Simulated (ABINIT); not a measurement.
A run of ABINIT 10.8.3 (patched build) is set up as follows.

run.py

```python
import json, os
import numpy as np
from ase.units import GPa
from ase.calculators.abinit import Abinit, AbinitProfile
from ase import Atoms

atoms = Atoms(['Cu', 'Cu', 'O', 'O'],
              cell=[[2.34464976, -1.71339982, 0.0], [2.34464976, 1.71339982, 0.0], [-0.86054991, 0.0, 5.05943948]],
              scaled_positions=[[0.0032, 0.4968, 0.0], [0.4968, 0.0032, 0.5], [0.5714, 0.4056, 0.2537], [0.4056, 0.5714, 0.7537]],
              pbc=True)

profile = AbinitProfile(command='mpirun --bind-to none -np 4 abinit', pp_paths=[os.path.abspath('pseudos')])
params = dict(
    pps='pawxml', xc='PBE',
    chksymtnons=0,
    tolsym=1e-06,
    ecut=707.496,
    pawecutdg=1306.1465,
    pawxcdev=0,
    kptopt=1,
    ngkpt=[10, 10, 5],
    nshiftk=1,
    shiftk=[0.0, 0.0, 0.0],
    ixc=11,
    nband=30,
    occopt=3,
    tsmear=0.05,
    nstep=100,
    tolvrs=1e-09,
    prtwf=0,
    prtden=0,
)

atoms.calc = Abinit(profile=profile, directory='run', **params)
energy = atoms.get_potential_energy()
forces = atoms.get_forces()
stress = atoms.get_stress()
print(f'energy {energy:.6f} eV')
print('forces (eV/A)')
print(np.round(forces, 5))
print('stress (GPa, Voigt, tension positive)', np.round(stress / GPa, 4))
json.dump(dict(energy=energy, forces=forces.tolist(), stress=stress.tolist(), cell=atoms.cell.tolist(), frac=atoms.get_scaled_positions(wrap=False).tolist()), open('results.json', 'w'))
```

Potentials or basis: JTH PAW PBE v2.0.

Run with:

```bash
$ python run.py
```

Q: Predict the band gap on the k mesh.

A: None (metal or under the smearing width).

Q: Estimate the pressure.

A: 5.5 GPa.

Stress tensor (GPa, compression positive):
```
 5.32  0.00 -1.78
 0.00  6.38  0.00
-1.78  0.00  4.80
```

Caveat: the run has no spin polarisation; semilocal functionals often make such compounds metallic where correlation or magnetic order opens a gap, which also shifts bond lengths. With open d or f shells a metallic result of PBE can be an artefact of self-interaction; +U or a hybrid may open a gap.

A run of the PBE single point behind this (4 atoms in its input) took 85 s on 4 MPI ranks of Arm Neoverse V2. The host was shared, so the time is rough.
